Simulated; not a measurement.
# BaF2 (Frankdicksonite) (Fm-3m): further runs

The runs below take BaF2 (Frankdicksonite) through phonons, Born charges and dielectric tensor, band structure, with LDA, PBE, PBEsol0, B3LYP.

All numbers are computed with an electronic-structure code; they aren't measurements. Logs are shortened: lines on timing, memory, paths and dates and some standing lists are left out, and cuts for length are marked.

**1. The structure**

Symmetry: Fm-3m, No. 225, cubic system. The conventional cell has a = 6.200 Å, b = 6.200 Å, c = 6.200 Å, α = 90.00°, β = 90.00°, γ = 90.00°. Around Ba (site symmetry m-3m) lie 8 F at 2.68 Å. F (site symmetry -43m) is surrounded by 4 Ba at 2.68 Å.

**2. Phonons, LDA**

The input, input.yaml:

```yaml
crystal:
  lattice:
    - [0.0, 3.10005, 3.10005]
    - [3.10005, 0.0, 3.10005]
    - [3.10005, 3.10005, 0.0]
  atoms:
    - { symbol: Ba, position: [0.0, 0.0, 0.0] }
    - { symbol: F, position: [0.75, 0.75, 0.75] }
    - { symbol: F, position: [0.25, 0.25, 0.25] }
hamiltonian:
  xc: lda
  pseudopotentials: { kind: paw }
kpoints:
  mp_grid: { grid: [6, 6, 6] }
scf:
  occupations: { method: fixed }
phonons:
  method: dfpt
  dielectric: true
  rigid_motions: translations
```

Potentials or basis: built-in PAW.

On the command line:

```
dft run input.yaml --threads 2 --pin off --max-ram 5632MiB --backend cpu --events-out ev --progress --plain --runs-dir out
```

The program printed:

```text
Warning: RAYON_NUM_THREADS=2 ignored (pool sized by the plan → 2); use --threads N
Engine: dft, aarch64-unknown-linux-gnu
Pseudopotentials: kind: paw
Pseudopotential: Ba, paw, valence charge 10, recommended cutoff 420 eV (normal), Ba.paw
Pseudopotential: F, paw, valence charge 7, recommended cutoff 420 eV (normal), F.paw
Functional definition: SPW92
  exchange = slater_x
  correlation = pw_c
Crystal: 3 atoms, lattice volume = 59.585 Å³
Basis set: ecut = 420 eV, 1211 PW (Γ), exchange–correlation on 60×60×60 points (8 copies of the dense FFT grid, shifted against one another)
Bands: 16, of which v1, the nominal top of the filled ones, is band 12 counted from 1 (11 counted from 0)
Symmetry: 48 space group operations
k-points: 46 of 216 (irreducible under 4 space group operations, time reversal used)
Non-local potential: Ba, projectors of the file, l = 0: 3, l = 1: 2, l = 2: 2, l = 3: 2
Non-local potential: F, projectors of the file, l = 0: 2, l = 1: 2, l = 2: 1
PAW form: soft (Blöchl's): semilocal exchange-correlation on the pseudo side does not see the compensation charge
PAW frozen core: Ba, regenerated for the run's functional, and the local potential with it (the file was generated under x = pbe(κ = 0.804, μ = 0.2195149727645171), c = pbe(β = 0.06672455060314922))
PAW frozen core: F, regenerated for the run's functional, and the local potential with it (the file was generated under x = pbe(κ = 0.804, μ = 0.2195149727645171), c = pbe(β = 0.06672455060314922))
PAW one-centre angular grid: Ba, 194 points (default); XC on 64 Gauss nodes
PAW one-centre angular grid: F, 110 points (default); XC on 64 Gauss nodes
Initial density: superposition of atomic densities (neutral atoms: chi_scale 0, normalization atom), corrected by the library's trained network
Initial wavefunctions: pseudopotential atomic-orbital guess
Functional: x = slater, c = lda
SCF iter   1: F=—  HF=-7373.315063 eV  |F-HF|=—  |Δ(HF+E_count)|=         —  Δρ=1.61e-2  dr2=1.15e-1  ethr=1.77e-3  ⟨swp⟩=4.8  Hψ=3848  notcnv=0  defer=57
preconditioner: auto → none  [insulator: Δε(μ)=6.197 eV  Ē_g=16.334 eV  n_scr=14 (ndim 8)  ℏωp=23.6 eV  f_vac=0.138  ε∞_Penn≈3.1]
SCF iter   2: F=—  HF=-7373.295028 eV  |F-HF|=—  |Δ(HF+E_count)|=   2.00e-2  Δρ=1.11e-2  dr2=4.09e-2  ethr=4.80e-4  ⟨swp⟩=2.4  Hψ=1761  notcnv=0  defer=69
SCF iter   3: F=—  HF=-7373.283105 eV  |F-HF|=—  |Δ(HF+E_count)|=   1.19e-2  Δρ=1.41e-3  dr2=5.65e-4  ethr=1.70e-4  ⟨swp⟩=2.5  Hψ=1187  notcnv=0  defer=81
SCF iter   4: F=—  HF=-7373.282898 eV  |F-HF|=—  |Δ(HF+E_count)|=   2.07e-4  Δρ=2.98e-4  dr2=2.57e-5  ethr=2.35e-6  ⟨swp⟩=2.3  Hψ=1654  notcnv=0  defer=83
SCF iter   5: F=—  HF=-7373.282891 eV  |F-HF|=—  |Δ(HF+E_count)|=   7.08e-6  Δρ=1.52e-5  dr2=4.38e-8  ethr=1.07e-7  ⟨swp⟩=2.2  Hψ=1026  notcnv=0  defer=53
SCF iter   6: F=—  HF=-7373.282892 eV  |F-HF|=—  |Δ(HF+E_count)|=   5.42e-7  Δρ=5.73e-6  dr2=8.65e-9  ethr=1.82e-10  ⟨swp⟩=2.0  Hψ=1244  notcnv=0  defer=34
SCF iter   7: F=—  HF=-7373.282892 eV  |F-HF|=—  |Δ(HF+E_count)|=   1.83e-9  Δρ=6.90e-7  dr2=1.45e-10  ethr=3.60e-11  ⟨swp⟩=2.0  Hψ=1011  notcnv=0  defer=34
SCF iter   8: F=-7373.282892 eV  HF=-7373.282892 eV  |F-HF|=0.00e0  |Δ(HF+E_count)|=  5.28e-11  Δρ=9.61e-8  dr2=2.74e-12  ethr=1.00e-12  ⟨swp⟩=9.0  Hψ=5301  notcnv=0
SCF 1 converged in 8 iterations: F = -7373.282892 eV  dr2 = 2.74e-12
NSCF: frozen V_eff on 2 k-points
DFPT response loops at Γ: preconditioner auto → none (the input reference at scf.mixing.eps_inf says where Resta's filter doesn't serve); β = 0.50; Broyden in place of MSR1
SCF converged after 8 iterations
Free energy (F): -7373.282892 eV
Harris-Foulkes:  -7373.282892 eV  (|F-HF|=0.00e0)
Internal energy: -7373.282892 eV  (E = F + TS)
E sigma→0 (E₀):  -7373.282892 eV
Fermi energy:    2.681343 eV
--- Per-component energies (eV) ---
  E_band       = -109.599179
  E_kinetic    = 579.452613
  E_local      = -1549.420208  (includes V_loc(G=0)·N_el)
  E_nonlocal   = 211.146411
  E_hartree    = 580.461846
  E_xc         = -324.231866
  E_vxc        = -339.515912  (∫ρ·V_xc dr)
  E_paw        = -5432.263747  (= ΣΔE_a)
  E_vpaw       = -172.189771  (= ΣTr[D̂ρ^β])
  E_aug_tail   = 0.004050  (compensation charges beyond the density's cutoff)
  E_ewald      = -1438.941011
  E_core_change = 0.509019  (= ΣΔE_core)
  E_smearing   = -0.000000  (= −TS)
  E_closure    = -0.000000  (closes the sum)
  Σ components = -7373.282892   (vs F -7373.282892, Δ=0.00e0)
--- Band table (eV; the first three rows and the last of 46) ---
  k-point 0: bands = ["-20.1806", "-15.8133", "-15.7754", "-4.9799", "-4.9799", "-4.9799", "1.1764", "1.1764", "1.1764", "2.6001", "2.6001", "2.6001", "9.1580", "11.8866", "11.8866", "14.1079"]
  k-point 1: bands = ["-20.1303", "-15.8509", "-15.8295", "-5.0318", "-5.0247", "-5.0247", "1.2912", "1.2912", "1.4622", "2.4163", "2.5673", "2.5673", "9.7622", "11.8525", "11.8525", "13.7607"]
  k-point 2: bands = ["-20.0240", "-15.9945", "-15.8757", "-5.1192", "-5.1105", "-5.1105", "1.5001", "1.5001", "2.0243", "2.1432", "2.5261", "2.5261", "10.8767", "11.8396", "11.8396", "12.9030"]
  k-point 45: bands = ["-19.9120", "-16.0542", "-16.0102", "-5.3578", "-5.1160", "-5.1155", "1.5510", "1.9678", "2.0365", "2.3803", "2.4506", "2.5767", "10.2310", "12.2677", "12.3944", "12.7474"]
--- Phonons (Γ-DFPT): 2 representative perturbations + reference, on 46 of 216 k-points (Σ response iterations 7) ---
  k mesh reduced under 4 symmetry operations, with k and −k counted as one. Each operation leaves every solved perturbation unchanged. A smaller set is not considered because the run solves the response to a homogeneous field
  ASR residual: 5.087e-5 → 0.000e0 eV/Å²; symmetrization residual: 4.505e-7 eV/Å²
  ASR residual per site (eV/Å²): 3.94e-5 5.09e-5 5.09e-5
  Γ frequencies (cm⁻¹): 0.00 0.00 0.00 160.31 160.31 160.31 223.08 223.08 223.08
  ε∞ (high-frequency dielectric tensor):
        2.392372    -0.000000    -0.000000
        0.000000     2.392372     0.000000
       -0.000000    -0.000000     2.392372
  ε⁰ (static dielectric tensor: ions relaxed, cell fixed):
        9.627496     0.000000     0.000000
        0.000000     9.627496    -0.000000
        0.000000    -0.000000     9.627496
  ε⁰ − ε∞ (ionic part):
        7.235124     0.000000     0.000000
        0.000000     7.235124    -0.000000
        0.000000    -0.000000     7.235124
  softest optical mode at Γ: 160.31 cm⁻¹; the repairs (sum rule, projections) moved no ω² at Γ by more than (0.89 cm⁻¹)²
  Born effective charges Z* (e; rows j = field, columns β = displacement):
    site 0:
         2.58864    0.00000   -0.00000
        -0.00000    2.58864   -0.00000
         0.00000    0.00000    2.58864
    site 1:
        -1.29432   -0.00000    0.00000
         0.00000   -1.29432    0.00000
         0.00000   -0.00000   -1.29432
    site 2:
        -1.29432   -0.00000    0.00000
         0.00000   -1.29432    0.00000
         0.00000   -0.00000   -1.29432
  Z* charge neutrality: 1.543e-5 e pre-enforcement
  k-mesh period / interband length: 26.3 Å / 0.95 Å = 27.73 at k = (0.0000, 0.0000, 0.0000), direct gap 6.558 eV — 14 or more, which is no proof of convergence
  optical modes at Γ without the LO–TO term, one row a degenerate level:
      ω (cm⁻¹)  modes    IR ((D/Å)²/amu)
        160.31      3            15.5835
        223.08      3             0.0000
  optical modes at Γ + LO–TO along q̂ = [1.0000, 0.0000, 0.0000]:
      ω (cm⁻¹)  modes    IR ((D/Å)²/amu)
        160.31      2            10.3890
        223.08      3             0.0000
        321.59      1             5.1945
  optical modes at Γ + LO–TO along q̂ = [0.0000, 1.0000, 0.0000]:
      ω (cm⁻¹)  modes    IR ((D/Å)²/amu)
        160.31      2            10.3890
        223.08      3             0.0000
        321.59      1             5.1945
  optical modes at Γ + LO–TO along q̂ = [0.0000, 0.0000, 1.0000]:
      ω (cm⁻¹)  modes    IR ((D/Å)²/amu)
        160.31      2            10.3890
        223.08      3             0.0000
        321.59      1             5.1945
```

Run time: 11 s. Hardware: 2 threads of Arm Neoverse V1, shared host; peak memory 0.47 GiB.

Results:

| Item | Value |
| --- | --- |
| Free energy | -7373.2829 eV |
| Band gap on the k mesh | 6.48 eV, indirect (least direct gap 6.56 eV) |
| Electronic dielectric tensor (diagonal) | 2.39 |
| Born charges (mean of the diagonal) | Ba +2.59; F -1.29 e |
| Highest phonon frequency at Γ, LO-TO splitting left out | 223 cm⁻¹ |
| Static dielectric tensor (diagonal) | 9.63 |

Phonon frequencies in cm⁻¹ (negative: imaginary):
```
              q point                    frequencies
(0.000, 0.000, 0.000)  0 0 0 160 160 160 223 223 223
```

Electronic dielectric tensor:
```
2.39 0.00 0.00
0.00 2.39 0.00
0.00 0.00 2.39
```

Born effective charge tensors (e):
atom 1, Ba
```
2.59 0.00 0.00
0.00 2.59 0.00
0.00 0.00 2.59
```
atom 2, F
```
-1.29  0.00  0.00
 0.00 -1.29  0.00
 0.00  0.00 -1.29
```
atom 3, F
```
-1.29  0.00  0.00
 0.00 -1.29  0.00
 0.00  0.00 -1.29
```

Static dielectric tensor, electrons and zone-centre modes:
```
9.63 0.00 0.00
0.00 9.63 0.00
0.00 0.00 9.63
```

Caveat: spin-orbit coupling is left out, which moves the levels of the heavy elements; the PAW data sets come from PBE, with cores solved anew for the run's functional, which leaves a small shift of forces and pressure. Expect the measured gap to be larger: semilocal functionals such as LDA lack the derivative discontinuity.

**3. Born charges and dielectric tensor, LDA**

Edit input.yaml of step 2 so:

```diff
@@ -13,8 +13,8 @@
 kpoints:
-  mp_grid: { grid: [6, 6, 6] }
+  mp_grid: { grid: [8, 8, 8] }
 scf:
   occupations: { method: fixed }
-phonons:
-  method: dfpt
-  dielectric: true
-  rigid_motions: translations
+output:
+  eigenvalues: true
+dielectric:
+  method: response
```

Potentials or basis: built-in PAW.

On the command line:

```
dft run input.yaml --threads 2 --pin off --max-ram 5632MiB --backend cpu --events-out ev --progress --plain --runs-dir out
```

The program printed:

```text
Warning: RAYON_NUM_THREADS=2 ignored (pool sized by the plan → 2); use --threads N
[... 7 set-up lines as earlier in the session ...]
Crystal: 3 atoms, lattice volume = 59.585 Å³
Basis set: ecut = 420 eV, 1211 PW (Γ), exchange–correlation on 60×60×60 points (8 copies of the dense FFT grid, shifted against one another)
Bands: 16, of which v1, the nominal top of the filled ones, is band 12 counted from 1 (11 counted from 0)
[... 1 set-up line as earlier in the session ...]
k-points: 59 of 512 (irreducible under 8 space group operations, time reversal used)
[... 10 set-up lines as earlier in the session ...]
[... 29 lines left out ...]
  E_ewald      = -1438.941011
  E_core_change = 0.509019  (= ΣΔE_core)
  E_smearing   = -0.000000  (= −TS)
  E_closure    = 0.000000  (closes the sum)
  Σ components = -7373.282871   (vs F -7373.282871, Δ=0.00e0)
--- Band table (eV; the first three rows and the last of 59) ---
  k-point 0: bands = ["-20.1807", "-15.8133", "-15.7754", "-4.9799", "-4.9799", "-4.9799", "1.1764", "1.1764", "1.1764", "2.6001", "2.6001", "2.6001", "9.1580", "11.8866", "11.8866", "14.1079"]
  k-point 1: bands = ["-20.1513", "-15.8299", "-15.8122", "-5.0110", "-5.0063", "-5.0063", "1.2446", "1.2446", "1.3441", "2.4880", "2.5798", "2.5798", "9.5156", "11.8641", "11.8641", "13.9001"]
  k-point 2: bands = ["-20.0781", "-15.9203", "-15.8540", "-5.0780", "-5.0682", "-5.0682", "1.3996", "1.3996", "1.7470", "2.2628", "2.5420", "2.5420", "10.3337", "11.8378", "11.8378", "13.3996"]
  k-point 58: bands = ["-19.8929", "-16.0484", "-16.0484", "-5.4224", "-5.1030", "-5.1030", "1.4374", "2.0873", "2.3477", "2.3477", "2.3915", "2.4797", "10.0374", "12.4733", "12.5494", "12.5494"]
--- Dielectric response (ions clamped): 1 representative field direction + reference, on 59 of 512 k-points (Σ response iterations 7) ---
  k mesh reduced under 8 symmetry operations, with k and −k counted as one. Each operation leaves every solved perturbation unchanged. A smaller set is not considered because the run solves the response to a homogeneous field
  ε∞ (high-frequency dielectric tensor):
        2.392471    -0.000000    -0.000000
        0.000000     2.392471     0.000000
        0.000000     0.000000     2.392471
  Born effective charges Z* (e; rows j = field, columns β = displacement):
    site 0:
         2.58865   -0.00000    0.00000
         0.00000    2.58865   -0.00000
         0.00000    0.00000    2.58865
    site 1:
        -1.29432    0.00000    0.00000
         0.00000   -1.29432    0.00000
         0.00000   -0.00000   -1.29432
    site 2:
        -1.29432    0.00000    0.00000
         0.00000   -1.29432    0.00000
         0.00000   -0.00000   -1.29432
  Z* charge neutrality: 1.439e-5 e pre-enforcement
  k-mesh period / interband length: 35.1 Å / 0.96 Å = 36.68 at k = (0.0000, 0.0000, 0.0000), direct gap 6.558 eV — 14 or more, which is no proof of convergence
```

Run time: 9 s. Hardware: 2 threads of Arm Neoverse V1, shared host; peak memory 0.46 GiB.

What came out:

```
Free energy                             : -7373.2829 eV
Band gap on the k mesh                  : 6.45 eV, indirect (least direct gap 6.56 eV)
Electronic dielectric tensor (diagonal) : 2.39
Born charges (mean of the diagonal)     : Ba +2.59; F -1.29 e
```

Levels at points of the mesh, in eV from the valence-band top:
```csv
k point,band 8,band 9,band 10,band 11,band 12,band 13,band 14,band 15,band 16
"(0.00, 0.00, 0.00)",-1.53,-1.53,-0.11,-0.11,-0.11,6.45,9.18,9.18,11.40
"(0.00, 0.00, -0.50)",-1.12,-0.69,-0.37,-0.18,-0.18,9.03,9.15,9.15,9.17
"(0.00, -0.50, -0.50)",-0.37,-0.37,-0.33,-0.33,-0.17,7.07,8.98,10.76,12.05
"(-0.50, 0.00, -0.50)",-0.37,-0.37,-0.33,-0.33,-0.17,7.07,8.98,10.76,12.05
```

Electronic dielectric tensor:
```
2.39 0.00 0.00
0.00 2.39 0.00
0.00 0.00 2.39
```

Born effective charge tensors (e):
atom 1, Ba
```
2.59 0.00 0.00
0.00 2.59 0.00
0.00 0.00 2.59
```
atom 2, F
```
-1.29  0.00  0.00
 0.00 -1.29  0.00
 0.00  0.00 -1.29
```
atom 3, F
```
-1.29  0.00  0.00
 0.00 -1.29  0.00
 0.00  0.00 -1.29
```

Caveat: spin-orbit coupling is left out, which moves the levels of the heavy elements; the PAW data sets come from PBE, with cores solved anew for the run's functional, which leaves a small shift of forces and pressure. A hybrid or GW would open this gap; LDA tends to underestimate it.

**4. Phonons, PBE**

Edit input.yaml of step 3 so:

```diff
@@ -10,11 +10,11 @@
 hamiltonian:
-  xc: lda
+  xc: pbe
   pseudopotentials: { kind: paw }
 kpoints:
-  mp_grid: { grid: [8, 8, 8] }
+  mp_grid: { grid: [6, 6, 6] }
 scf:
   occupations: { method: fixed }
-output:
-  eigenvalues: true
-dielectric:
-  method: response
+phonons:
+  method: dfpt
+  dielectric: true
+  rigid_motions: translations
```

Potentials or basis: built-in PAW.

On the command line:

```
dft run input.yaml --threads 2 --pin off --max-ram 5632MiB --backend cpu --events-out ev --progress --plain --runs-dir out
```

The program printed:

```text
Warning: RAYON_NUM_THREADS=2 ignored (pool sized by the plan → 2); use --threads N
[... 4 set-up lines as earlier in the session ...]
Functional definition: PBE
  parameter kappa = 0.804
  parameter beta = 0.06672455060314922
  exchange = pbe_x(kappa = kappa, mu = beta*pi^2/3)
  correlation = pbe_c(beta = beta)
Crystal: 3 atoms, lattice volume = 59.585 Å³
Basis set: ecut = 420 eV, 1211 PW (Γ), exchange–correlation on 60×60×60 points (8 copies of the dense FFT grid, shifted against one another)
Bands: 16, of which v1, the nominal top of the filled ones, is band 12 counted from 1 (11 counted from 0)
[... 1 set-up line as earlier in the session ...]
k-points: 46 of 216 (irreducible under 4 space group operations, time reversal used)
[... 7 set-up lines as earlier in the session ...]
[... 64 lines left out ...]
    site 1:
        -1.30133    0.00000    0.00000
         0.00000   -1.30133    0.00000
         0.00000   -0.00000   -1.30133
    site 2:
        -1.30133   -0.00000    0.00000
         0.00000   -1.30133    0.00000
         0.00000   -0.00000   -1.30133
  Z* charge neutrality: 6.082e-6 e pre-enforcement
  k-mesh period / interband length: 26.3 Å / 0.92 Å = 28.62 at k = (0.0000, 0.0000, 0.0000), direct gap 6.926 eV — 14 or more, which is no proof of convergence
  optical modes at Γ without the LO–TO term, one row a degenerate level:
      ω (cm⁻¹)  modes    IR ((D/Å)²/amu)
        174.72      3            15.7529
        238.28      3             0.0000
  optical modes at Γ + LO–TO along q̂ = [1.0000, 0.0000, 0.0000]:
      ω (cm⁻¹)  modes    IR ((D/Å)²/amu)
        174.72      2            10.5019
        238.28      3             0.0000
        331.87      1             5.2510
  optical modes at Γ + LO–TO along q̂ = [0.0000, 1.0000, 0.0000]:
      ω (cm⁻¹)  modes    IR ((D/Å)²/amu)
        174.72      2            10.5019
        238.28      3             0.0000
        331.87      1             5.2510
  optical modes at Γ + LO–TO along q̂ = [0.0000, 0.0000, 1.0000]:
      ω (cm⁻¹)  modes    IR ((D/Å)²/amu)
        174.72      2            10.5019
        238.28      3             0.0000
        331.87      1             5.2510
```

Run time: 12 s. Hardware: 2 threads of Arm Neoverse V1, shared host; peak memory 0.49 GiB.

What came out:

* Free energy: -7572.4043 eV
* Band gap on the k mesh: 6.85 eV, indirect (least direct gap 6.93 eV)
* Electronic dielectric tensor (diagonal): 2.36
* Born charges (mean of the diagonal): Ba +2.60; F -1.30 e
* Highest phonon frequency at Γ, LO-TO splitting left out: 238 cm⁻¹
* Static dielectric tensor (diagonal): 8.52

Phonon frequencies in cm⁻¹ (negative: imaginary):
```tsv
q point	frequencies
(0.000, 0.000, 0.000)	0 0 0 175 175 175 238 238 238
```

Electronic dielectric tensor:
```
2.36 0.00 0.00
0.00 2.36 0.00
0.00 0.00 2.36
```

Born effective charge tensors (e):
atom 1, Ba
```
2.60 0.00 0.00
0.00 2.60 0.00
0.00 0.00 2.60
```
atom 2, F
```
-1.30  0.00  0.00
 0.00 -1.30  0.00
 0.00  0.00 -1.30
```
atom 3, F
```
-1.30  0.00  0.00
 0.00 -1.30  0.00
 0.00  0.00 -1.30
```

Static dielectric tensor, electrons and zone-centre modes:
```
8.52 0.00 0.00
0.00 8.52 0.00
0.00 0.00 8.52
```

Caveat: spin-orbit coupling is left out, which moves the levels of the heavy elements. A k mesh can miss the band edges.

(Continued in part 2 of 2.)
